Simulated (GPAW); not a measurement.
Runs of GPAW 26.7.0 on YCu. Symmetry: Pm-3m, No. 221, cubic system. Conventional cell: a = 3.458 Å, b = 3.458 Å, c = 3.458 Å, α = 90.00°, β = 90.00°, γ = 90.00°. Around Y (site symmetry m-3m) lie 8 Cu at 2.99 Å. Cu (site symmetry m-3m) is surrounded by 8 Y at 2.99 Å. The cell comes from a database or a generator and needn't be the stable form of this composition.

| task | level | cell | smearing | optimizer | fmax | max steps | convergence | smearing order | gap on the mesh (eV) | pressure (GPa) | relaxed volume (Å³/atom) |
| --- | --- | --- | --- | --- | --- | --- | --- | --- | --- | --- | --- |
| relaxation of cell and atoms | PBEsol+D4 | relaxed | fermi-dirac 0.05 eV | BFGS | 0.02 eV/Å | 60 | density=1e-05 forces=0.0001 | - | none | 0.0 | 19.67 |
| electrostatic potential | PBEsol+D4 | as given | methfessel-paxton 0.2 eV | - | - | - | - | 1 | none | (a) | - |
| relaxation of cell and atoms | PBEsol | relaxed | fermi-dirac 0.05 eV | BFGS | 0.02 eV/Å | 60 | density=1e-05 forces=0.0001 | - | none | 0.0 | 20.06 |
| relaxation of cell and atoms | PBEsol+D3(BJ) | relaxed | fermi-dirac 0.05 eV | BFGS | 0.02 eV/Å | 60 | density=1e-05 forces=0.0001 | - | none | 0.0 | 19.13 |

Alike in all rows: potentials or basis PAW data sets generated in the run's folder for this functional, pw; no spin polarisation; k mesh 8 × 8 × 8; cutoff (eV) 600.

**Question.** Estimate the missing entries.

**Answer.** (a) -3.7.

Caveats: with these Cu and Au data sets, volumes or pressures lay over 1.5 % or 2 GPa off other programs in two to four cells of ten; the real-space grid changes only in steps as the cell moves (some runs); pairwise dispersion overbinds metals, which lowers pressure and volume (some runs); this smearing can pin the Fermi level at a band edge (some runs).

A k mesh can miss the band edges, and the runs leave out spin-orbit coupling on Y.

A gap of «none» marks a metal or a gap under the smearing width.

Not every run made on this cell is shown here.

Timing: 4 timed runs behind this (inputs of 2 atoms) took 27 to 65 s of wall time each, on one thread of Arm Neoverse V2 or Intel Xeon at 2.7 GHz. Of these: PBEsol cell relaxation, 47 s; PBEsol+D4 cell relaxation, 64 s; PBEsol+D3(BJ) cell relaxation, 65 s. The times give a sense of scale, and aren't a controlled comparison. The hosts were shared with other jobs, which can slow a run.
